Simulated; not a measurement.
The system is Al2O3.

```
Al O
1.0
     2.39880    1.38495    4.46271
    -2.39880    1.38495    4.46271
     0.00000   -2.76990    4.46271
Al O
4 6
Direct
  0.69320 0.69320 0.69320
  0.30680 0.30680 0.30680
  0.50000 0.50000 0.50000
  0.00000 0.00000 0.00000
  0.10797 0.39604 0.72036
  0.27964 0.89203 0.60396
  0.60396 0.27964 0.89203
  0.39604 0.72036 0.10797
  0.72036 0.10797 0.39604
  0.89203 0.60396 0.27964
```

Measurements of this composition are mostly on another form, of space group No. 167.

Base run:

- Program: an electronic-structure code
- Functional: PBE
- Potentials or basis: built-in PAW
- Cutoff: 350 eV
- Density cutoff: 1400 eV
- k mesh: 7 × 7 × 7
- Occupations: fermi-dirac, width 0.05 eV
- Spin: no spin polarisation

Its results: band gap on the k mesh 6.06 eV, indirect (least direct gap 6.08 eV); pressure 7.6 GPa; largest force 0.207 eV/Å.

**Question.** The run is repeated on the same cell with these changes: cutoff from 350 eV to 420 eV (not typed: the program's choice for these potentials); k mesh from 7 × 7 × 7 to 5 × 5 × 5. What comes out?

**Answer.** Band gap on the k mesh 6.07 eV, indirect (least direct gap 6.09 eV); pressure 8.0 GPa; largest force 0.249 eV/Å.

Caveats: odd divisions of the mesh miss points on the zone boundary, where band edges often lie, so the gap on the mesh can be too wide; the pressure holds a Pulay correction of +8.2 GPa for the finite cutoff (some runs); the cutoff lies under the one recommended for these potentials (some runs).

A k mesh can miss the band edges.

Run times: of two timed runs behind this (PBE single point; inputs of 10 atoms), the shorter needed 1.4 s of wall time and the longer 2.5 s, on 4 threads of Arm Neoverse V1. Launch command: `dft run input.yaml --threads 4 --pin off --max-ram 11264MiB --backend cpu --events-out ev --progress --plain --runs-dir out`. The hosts were shared, so the times are rough. The program was a development build.
